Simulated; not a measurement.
# BaAlSi: strain energy, fitted

BaAlSi, P-6m2, a = 4.318 Å, c = 5.167 Å. The structure is a Materials Project entry; whether it is the stable form wasn't checked. The program: PBE, PAW, 420 eV, Γ-centred 12×12×8 mesh on 3 atoms, Gaussian smearing 0.10 eV; no spin polarisation. Series: shear of c along a, cell held, atoms relaxed; x is the strain in per cent (engineering shear). y is the free energy over the unstrained cell, V0 = 27.818 Å³/atom. Symmetry makes y even in x.

| x (%) | y (meV/atom) |
| --- | --- |
| 0.0 | 0.00 |
| 1.5 | 0.69 |
| 3.0 | 2.77 |
| 4.5 | 6.24 |
| 6.0 | 11.07 |
| 9.0 | ? |

Fit y = c2 x² + c4 x⁴ to the other rows, turn c2 into a modulus, and predict the missing energy.

Least squares on the rows shown. y = 0.30848 x² − 2.6418×10⁻⁵ x⁴. In eV per unit strain² c2 is 3.085; this is the shear stiffness (E = ½ C V0 γ²): 2 × 3.085 × 160.2 / (27.818) = 36 GPa. At x = 9.0 the fit asked for gives 24.81 meV/atom. The run gave 24.81 meV/atom, the same to the digits shown. The form still works here, 50 % of the fitted range beyond its end.

Wall-clock times with 3 atoms in the input, where recorded: PBE single point, 14 s; PBE relaxation (5 runs), 86 to 95 s each. They ran on one thread (processor not recorded). Each time covers all that its run computed. The program was a development build.
